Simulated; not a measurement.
Runs of the program on InPt3 (Yixunite). It takes space group Pm-3m (No. 221, cubic). Conventional cell: a = 3.988 Å, b = 3.988 Å, c = 3.988 Å, α = 90.00°, β = 90.00°, γ = 90.00°. Pt (site symmetry 4/mmm) has 8 Pt at 2.82 Å and 4 In at 2.82 Å as nearest neighbours. In (site symmetry m-3m) has 12 Pt at 2.82 Å as nearest neighbours.

```tsv
task	level	spin	k mesh	cutoff (eV)	atoms under strain	points for each segment of the path	gap on the mesh (eV)	pressure (GPa)	V0 of scaled cells (Å³/atom)	B0 (GPa)
phonons	PBEsol	off	6 × 6 × 6	420	-	-	none	-	-	-
equation of state	r2SCAN	off	7 × 7 × 7	500	-	-	-	-	16.17	(b)
elastic constants	PBEsol	off	6 × 6 × 6	420	clamped	-	none	(a)	-	-
equation of state	LDA	off	7 × 7 × 7	420	-	-	-	-	15.58	246
band structure	PBEsol	SOC, no magnetisation	7 × 7 × 7	420	-	14	none	0.8	-	-
```

Alike in all rows: potentials or basis built-in PAW; cell as given; smearing fermi-dirac 0.05 eV.

Q: Estimate the missing entries.

A: (a) 1.1; (b) 220.

Caveats: the PAW data sets come from PBE, with cores solved anew for the run's functional, which leaves a small shift of forces and pressure (some runs); the PAW data sets were made with another functional, which shifts forces and pressure a little (some runs); elastic constants of metals need much finer meshes, so these are rough (some runs).

A k mesh can miss the band edges, and rows without SOC leave out spin-orbit coupling on In, Pt.

A gap of «none» marks a metal or a gap under the smearing width.

Wall times: LDA equation of state (4 atoms), 11 s; PBEsol elastic-constant run (4 atoms), 12 s; r2SCAN equation of state (4 atoms), 23 s; PBEsol phonon run, 27 s; PBEsol band structure with spin-orbit coupling (4 atoms), 42 s. They ran on 2 threads of AMD EPYC 7R43 (Zen 3). Each time covers all that its run computed. The hosts were shared, so the times are rough. The program was a development build.
